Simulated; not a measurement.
Structure optimisation: palladium, fcc

Method: DFT, BLYP, plane waves (420 eV) with PAW, scalar-relativistic. The PAW files were generated under PBE, with cores re-solved for the functional.

k-point mesh 14×14×14, Fermi-Dirac smearing 0.1 eV, no spin polarisation. Cell and atoms relax.

Starting structure:

```cif
data_structure
_symmetry_space_group_name_H-M 'P 1'
_symmetry_Int_Tables_number 1
_cell_length_a 2.7505
_cell_length_b 2.7505
_cell_length_c 2.7505
_cell_angle_alpha 60.000
_cell_angle_beta 60.000
_cell_angle_gamma 60.000
_cell_volume 14.71
loop_
_atom_site_label
_atom_site_type_symbol
_atom_site_fract_x
_atom_site_fract_y
_atom_site_fract_z
_atom_site_occupancy
Pd1 Pd 0.00000 0.00000 0.00000 1
```

Question: What cell does the relaxation end in?

Answer: Fm-3m with a = 4.032 Å; 16.38 Å³ per atom against 14.71 at the start (11.3 %).

Question: How much energy does the relaxation gain?

Answer: 89.4 meV per atom.

Path of the relaxation (the plane waves are chosen anew near the end, which can shift the energy a little):

```
step  E − E(final) (meV/atom)  V (Å³/atom)  P (GPa)  max force (eV/Å)
   0                    89.43       14.714    19.28             0.000
   1                     9.13       16.972    -4.37             0.000
   2                     1.00       16.504    -1.01             0.000
   3                     0.57       16.383    -0.04             0.000
   4                     0.00       16.383     0.01             0.000
```

Time and hardware: the BLYP relaxation behind this took 6.4 s on one thread (processor not recorded). The program was a development build.
